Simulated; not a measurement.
Take a crystal in which Au has been replaced by W on all its sites, with the cell rescaled by a rough guess (in some cases also distorted within its space group) and nothing relaxed:

```
CELL_PARAMETERS angstrom
3.09195 0.00000 0.00000
0.00000 3.09195 0.00000
0.00000 0.00000 12.89504
ATOMIC_POSITIONS crystal
Te 0.00000 0.00000 0.20249
Te 0.00000 0.00000 0.50000
Te 0.00000 0.00000 0.79751
W 0.00000 0.00000 0.00000
```

The calculation used DFT PBEsol, scalar-relativistic, plane waves, PAW.

Cutoff 420 eV; k points 14×14×4 on the computed 4-atom cell (Γ-centred); Gaussian smearing, width 0.10 eV; no spin polarisation.

Will this cell want to expand or contract, and how hard?

The pressure is -4.1 GPa (positive in compression), so the cell would contract.

Is it a metal on this mesh?

Yes, a band crosses the Fermi level.

What is its energy against the elements in their standard states?

+0.797 eV/atom at this unrelaxed geometry, with the elements in the same functional.

Spin-orbit coupling is left out, which matters for the bands of heavy elements.

Cost: 3 timed runs behind this took 3.1 to 49 s of wall time each, on 1 to 4 threads (processor not recorded). Of these: PBEsol single point, 49 s on one thread. Launch command of the longest: `dft run input.yaml --threads 1 --pin off --max-ram 1331MiB --backend cpu --events-out ev --progress --plain --runs-dir out`. The program was a development build.
